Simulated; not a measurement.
Vacancy hop by nudged elastic band: LaP

Run with:

```bash
dft run input.yaml --threads 4 --pin off --max-ram 8192MiB --backend cpu --events-out ev --progress --plain --runs-dir out
```

The input file (plane waves):

```yaml
crystal:
  lattice:
    - [0.0, 6.043046, 6.043046]
    - [6.043046, 0.0, 6.043046]
    - [6.043046, 6.043046, 0.0]
  atoms:
    - { symbol: La, position: [-0.00375178, -0.00180763, 0.00657109] }
    - { symbol: P, position: [0.25384634, 0.25040667, 0.24838626] }
    - { symbol: La, position: [-0.00246975, 0.00177724, 0.49729144] }
    - { symbol: P, position: [0.25381485, 0.25180083, 0.74633853] }
    - { symbol: La, position: [-0.0003058, 0.49797369, 0.00466927] }
    - { symbol: P, position: [0.25022718, 0.74925952, 0.24848066] }
    - { symbol: La, position: [-0.00422686, 0.50167512, 0.50087338] }
    - { symbol: P, position: [0.24615033, 0.75231754, 0.75223303] }
    - { symbol: La, position: [0.50394538, -4.646e-05, -0.00188055] }
    - { symbol: P, position: [0.74959703, 0.24906272, 0.25042318] }
    - { symbol: La, position: [0.50150773, -0.00235462, 0.50250284] }
    - { symbol: P, position: [0.74741762, 0.25804276, 0.74724002] }
    - { symbol: P, position: [0.75070334, 0.75460298, 0.24919746] }
    - { symbol: La, position: [0.49822591, 0.50210751, 0.50062685] }
    - { symbol: P, position: [0.74849577, 0.7508416, 0.75014426] }
kpoints:
  mp_grid: { grid: [2, 2, 2] }
magnetization:
  spin_polarized: false
scf:
  occupations: { method: gaussian, width: 0.1 }
hamiltonian:
  pseudopotentials: { kind: paw }
  xc: pbe
basis:
  ecutwfc: 420
neb:
  images: 5
  relax_end_points: true
  climbing: true
  f_tol: 0.1
  max_iterations: 40
  order_check: false
  final_atoms:
    - { symbol: La, position: [-0.00375178, -0.00180763, 0.00657109] }
    - { symbol: P, position: [0.25384634, 0.25040667, 0.24838626] }
    - { symbol: La, position: [-0.00246975, 0.00177724, 0.49729144] }
    - { symbol: P, position: [0.25381485, 0.25180083, 0.74633853] }
    - { symbol: La, position: [-0.49437186, 0.49887363, -0.00359733] }
    - { symbol: P, position: [0.25022718, 0.74925952, 0.24848066] }
    - { symbol: La, position: [-0.00422686, 0.50167512, 0.50087338] }
    - { symbol: P, position: [0.24615033, 0.75231754, 0.75223303] }
    - { symbol: La, position: [0.50394538, -4.646e-05, -0.00188055] }
    - { symbol: P, position: [0.74959703, 0.24906272, 0.25042318] }
    - { symbol: La, position: [0.50150773, -0.00235462, 0.50250284] }
    - { symbol: P, position: [0.74741762, 0.25804276, 0.74724002] }
    - { symbol: P, position: [0.75070334, 0.75460298, 0.24919746] }
    - { symbol: La, position: [0.49822591, 0.50210751, 0.50062685] }
    - { symbol: P, position: [0.74849577, 0.7508416, 0.75014426] }
```

Origin of the cell: a database entry, scaled a little.

The cell is 2×2×2 cells of LaP with one La taken out; atom 5 (La) hops into the empty site, 4.25 Å away before the end points are relaxed. All atoms were shaken by about 0.02 Å first.

Output (shortened):

```
Warning: neb: disabling space-group detection — the band's intermediate images generally break the endpoint symmetry, so no spatial operation reduces the k-mesh or symmetrises the density, ex […]
Pseudopotentials: kind: paw
Pseudopotential: La, paw, valence charge 11, recommended cutoff 420 eV (normal), La.paw
Pseudopotential: P, paw, valence charge 5, recommended cutoff 420 eV (normal), P.paw
Functional definition: PBE
  exchange = pbe_x(kappa = kappa, mu = beta*pi^2/3)
  correlation = pbe_c(beta = beta)
parallel-image band execution: 4 concurrent image workers
NEB image 0
Crystal: 15 atoms, lattice volume = 441.365 Å³
Basis set: ecut = 420 eV, 8609 PW (Γ), exchange–correlation on 120×120×120 points (8 copies of the dense FFT grid, shifted against one another)
Bands: 74, of which v1, the nominal top of the filled ones, is band 59 counted from 1 (58 counted from 0)
[… 6 lines left out …]
Initial density: superposition of atomic densities (neutral atoms: chi_scale 0, normalization atom), corrected by the library's trained network
Functional: x = pbe(κ = 0.804, μ = 0.219515), c = pbe(β = 0.066725)
SCF iter   1: F=—  HF=-49814.182006 eV  Δρ=2.64e-3  dr2=5.84e-2
SCF iter   2: F=—  HF=-49814.167306 eV  Δρ=1.46e-3  dr2=1.39e-2  defer=25
SCF iter   3: F=—  HF=-49814.165342 eV  Δρ=2.96e-4  dr2=1.07e-3  defer=25
[… 2 lines left out …]
SCF iter   6: F=—  HF=-49814.165425 eV  Δρ=1.83e-5  dr2=2.99e-6  defer=26
SCF iter   7: F=—  HF=-49814.165424 eV  Δρ=7.07e-6  dr2=5.29e-7  defer=26
SCF iter   8: F=-49814.165424 eV  HF=-49814.165424 eV  Δρ=2.17e-6  dr2=4.32e-8
NEB iter   1: max|band force component| = 4.597e0 eV/Å  barrier→ = 5.7054 eV  barrier← = 5.7050 eV  Δτ_max = 0.2000 Å  (65 SCF iters)
NEB iter   2: max|band force component| = 2.063e0 eV/Å  barrier→ = 2.9620 eV  barrier← = 2.9617 eV  Δτ_max = 0.1408 Å  (55 SCF iters)
NEB iter   3: max|band force component| = 9.174e-1 eV/Å  barrier→ = 2.2915 eV  barrier← = 2.2912 eV  Δτ_max = 0.1274 Å  (45 SCF iters)
NEB iter   4: max|band force component| = 1.516e-1 eV/Å  barrier→ = 2.0631 eV  barrier← = 2.0628 eV  CI = image 3  Δτ_max = 0.0564 Å  (43 SCF iters)
NEB iter   5: max|band force component| = 5.945e-2 eV/Å  barrier→ = 2.0398 eV  barrier← = 2.0395 eV  CI = image 3  Δτ_max = 0.0000 Å  (38 SCF iters)
--- NEB band (7 images, 5 band iterations, 246 SCF iterations, 45 more in tests of the images' electronic states and relaxations of end points) ---
  forward barrier  = 2.039772 eV
  backward barrier = 2.039457 eV
  lagrangian_above_aufbau_ev (what the smearing adds, to first order; not taken off the barriers): saddle image -0.042671 eV, end points -0.032963 and -0.032807 eV
  climbing image's point = of an order that was not read
  energies are F+E_penalty+E_count in eV, relative to image 0
  image     s (Å)  Δ vs image 0  max|band force component| (eV/Å)
      0    0.0000      0.000000                                 —
      1    0.8097      0.452267                          4.027e-2
      2    1.6198      1.696589                          5.945e-2
  *   3    2.4303      2.039772                          5.241e-2
      4    3.2415      1.696261                          5.686e-2
      5    4.0524      0.450850                          3.998e-2
      6    4.8629      0.000315                                 —
```

The converged band:

| image | path over all atoms (Å) | ΔF (eV) | La x | y | z (Å) |
| --- | --- | --- | --- | --- | --- |
| 0 | 0.00 | 0.000 | 3.03 | 0.00 | 3.03 |
| 1 | 0.81 | 0.452 | 3.03 | -0.43 | 2.60 |
| 2 | 1.62 | 1.697 | 3.03 | -0.94 | 2.08 |
| 3 | 2.43 | 2.040 | 3.03 | -1.51 | 1.52 |
| 4 | 3.24 | 1.696 | 3.03 | -2.08 | 0.95 |
| 5 | 4.05 | 0.451 | 3.03 | -2.60 | 0.43 |
| 6 | 4.86 | 0.000 | 3.03 | -3.02 | 0.00 |

Relaxed start, forces in eV/Å:

```xyz
15
Lattice="0.000 6.043 6.043 6.043 0.000 6.043 6.043 6.043 0.000" Properties=species:S:1:pos:R:3:forces:R:3 pbc="T T T" image=0
La    0.006    0.000    0.003    0.003   -0.002    0.002
P     3.030    3.020    2.912    0.000    0.000   -0.002
La    3.029    3.020    0.003    0.000    0.001    0.000
P     6.051    6.041    3.026   -0.001    0.000   -0.001
La    3.029   -0.001    3.025    0.000    0.001   -0.003
P     6.164    3.019    6.047    0.001    0.002    0.000
La    6.052    3.021    3.023   -0.003   -0.001    0.001
P     9.071    5.928    6.047    0.000   -0.002    0.000
La    0.009    3.021    3.025   -0.002   -0.002    0.001
P     3.028    6.155    6.047    0.000    0.000    0.000
La    3.029    6.042    3.025    0.000    0.001    0.000
P     5.938    9.062    6.047   -0.001    0.001   -0.001
P     6.050    6.041    9.069    0.002    0.001   -0.002
La    6.050    6.042    6.046    0.001    0.000    0.002
P     9.073    9.063    9.181    0.001    0.000    0.002
```

Highest image (3), forces in eV/Å:

```xyz
15
Lattice="0.000 6.043 6.043 6.043 0.000 6.043 6.043 6.043 0.000" Properties=species:S:1:pos:R:3:forces:R:3 pbc="T T T" image=3
La   -0.141    0.121   -0.118    0.010    0.003   -0.002
P     3.028    2.984    3.062    0.000    0.019   -0.019
La    3.028    3.188    0.173    0.000    0.017    0.016
P     6.167    5.854    2.840   -0.005    0.008    0.009
La    3.028   -1.512    1.516    0.000   -0.001    0.001
P     5.931    3.207    6.235    0.005   -0.010   -0.008
La    5.902    2.897    3.150    0.010   -0.001    0.001
P     9.071    6.076    6.013    0.000   -0.019    0.019
La    0.153    2.897    3.150   -0.009   -0.001    0.001
P     3.027    6.444    5.644    0.000    0.052   -0.051
La    3.028    5.873    2.858    0.000   -0.017   -0.017
P     6.167    9.250    6.235   -0.005   -0.010   -0.008
P     5.932    5.854    8.883    0.004    0.008    0.009
La    6.196    6.164    5.925   -0.010    0.003   -0.002
P     9.071    8.660    9.473    0.000   -0.052    0.052
```

Relaxed end, forces in eV/Å:

```xyz
15
Lattice="0.000 6.043 6.043 6.043 0.000 6.043 6.043 6.043 0.000" Properties=species:S:1:pos:R:3:forces:R:3 pbc="T T T" image=6
La    0.005   -0.002    0.003   -0.006    0.009    0.001
P     3.026    3.134    3.030    0.002    0.001   -0.002
La    3.027    3.021    0.000   -0.010   -0.001    0.012
P     5.934    6.039    3.031   -0.009    0.005    0.002
La    3.026   -3.024    0.002    0.002   -0.002    0.000
P     6.052    3.016    6.061   -0.008    0.002   -0.017
La    6.047    3.022    3.023    0.004   -0.007    0.012
P     9.069    6.038    6.159    0.001    0.004    0.005
La    0.003    3.021    3.023    0.009   -0.001    0.004
P     3.025    6.038    5.932    0.008    0.005    0.002
La    3.024    6.042    3.025    0.012   -0.003   -0.005
P     6.051    9.059    6.060   -0.002    0.000   -0.008
P     6.159    6.040    9.074    0.001    0.001    0.000
La    6.047    6.043    6.047    0.001   -0.007   -0.002
P     9.070    8.952    9.074   -0.005   -0.006   -0.003
```

Barrier of this path: 2.04 eV forwards, 2.04 eV backwards, after 5 band iterations.

Caveats: no moments, though an odd count or open d shells may carry them; no spin-orbit coupling, though heavy elements are present; the k mesh is coarse if the cell is a metal; a small cell with a neutral vacancy and no spin, whose shape can make like sites unlike; the cell is held at a rescaled volume, and strain moves barriers; the hop was drawn among near neighbours and need not be the easiest path; few images and a loose tolerance, and neither the top nor the ends were tested for their order.

Time: 4 min on 4 threads of Arm Neoverse V1 (shared host), peak memory 2.3 GiB, from the program's own first density.
